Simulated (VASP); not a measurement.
Crystal: MnAu2.

```
Au Mn
1.0
    -1.68150    1.68150    4.29600
     1.68150   -1.68150    4.29600
     1.68150    1.68150   -4.29600
Au Mn
2 1
Cartesian
  0.0000 0.0000 5.5848
  0.0000 0.0000 3.0072
  0.0000 0.0000 0.0000
```

- Program: VASP 6.6.1
- Task: relaxation of cell and atoms
- Functional: PBE
- Potentials or basis: VASP PAW PBE potentials, release 64 (Au, Mn_pv)
- Cutoff: 600 eV
- k mesh: 8 × 8 × 8
- Occupations: fermi-dirac, width 0.05 eV
- Spin: collinear spin, ferromagnetic start
- Starting moments: [0.0, 0.0, 4.0] μB

At the start: pressure 8.9 GPa; volume 16.20 Å³/atom.

Where does the relaxation end?

Over 15 steps the energy falls by 74.9 meV/atom and the volume is 16.89 Å³/atom (+4.3 %); space group I4/mmm (No. 139, to 0.05 Å); moment 4.04 μB per cell.

Step by step:
```tsv
step	energy change (eV)	largest force (eV/Å)	pressure (GPa)	volume (Å³)
1	0.0000	2.1112	8.89	48.59
2	-0.0778	0.2895	-8.32	55.14
3	-0.2011	0.3702	-2.31	51.87
4	-0.2013	0.3931	-2.16	51.80
5	-0.2200	0.1238	0.30	50.55
6	-0.2201	0.1030	0.51	50.47
7	-0.2219	0.0121	-0.04	50.67
8	-0.2221	0.0259	-0.27	50.76
9	-0.2236	0.0307	-0.07	50.68
10	-0.2245	0.0349	0.25	50.57
11	-0.2246	0.0355	0.27	50.56
12	-0.2247	0.0028	-0.22	50.80
13	-0.2247	0.0164	-0.02	50.70
14	-0.2247	0.0157	-0.02	50.70
15	-0.2248	0.0022	0.03	50.68
```

Final structure:
```
CELL_PARAMETERS angstrom
-1.70410 1.70410 4.36319
1.70410 -1.70410 4.36319
1.70410 1.70410 -4.36319
ATOMIC_POSITIONS crystal
Au 0.66085 0.66085 0.00000
Au 0.33915 0.33915 0.00000
Mn 0.00000 0.00000 0.00000
```

The PBE cell relaxation behind this (3 atoms in its input) took 23 min of wall time on one MPI rank of Intel Xeon Platinum 8559C (Emerald Rapids). Command: `mpirun -np 1 vasp_std > vasp.out`. The host was shared with other jobs.
